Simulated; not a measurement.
**SiO2: field gradients at two levels of theory**

Cell: a computed structure from the Materials Project (it need not be an observed phase), ions relaxed with PBE at fixed cell.

Space group P3_221 (No. 154); a = 4.9166, c = 5.4316 Å, γ = 120.00°.

```
site  Wyckoff  site symmetry       x       y       z
  Si       3a            .2.  0.0000  0.4666  0.3333
   O       6c              1  0.1372  0.7268  0.5528
```

One atom of each set is listed.

First run. Level of theory: DFT, PBE, plane waves and PAW, scalar-relativistic, 420 eV cutoff, Γ-centred 6×6×5 k-points, Fermi–Dirac smearing 0.01 eV.

```json
{"site": "Si", "V_zz (10²¹ V/m²)": "0.70", "η": "0.50"}
{"site": "O", "V_zz (10²¹ V/m²)": "9.39", "η": "0.24"}
```

Second run. The same atoms and settings, except that the functional is r2SCAN and the cutoff is 500 eV.

(1) What does the second run give?

Results:

(1) 

```json
{"site": "Si", "V_zz": "0.67", "η": "0.51", "change of V_zz": "-0.03"}
{"site": "O", "V_zz": "9.26", "η": "0.24", "change of V_zz": "-0.13"}
```

The largest change of V_zz is on O, from 9.39 to 9.26. In per cent, |V_zz| changes by -4 on Si, -1 on O (all sites that start above 0.5).

For the second run: The largest force is 0.3 eV/Å, so the atoms aren't at the calculated equilibrium and relaxing them would move these values.

Of two timed runs behind this (inputs of 9 atoms), the shorter took 38 s of wall time and the longer 46 s, on one thread of Arm Neoverse V1. Launch command: `dft run input.yaml --threads 1 --pin off --max-ram 3072MiB --backend cpu --events-out ev --progress --plain --runs-dir out`. The hosts were shared, so the times are rough. The program was a development build.
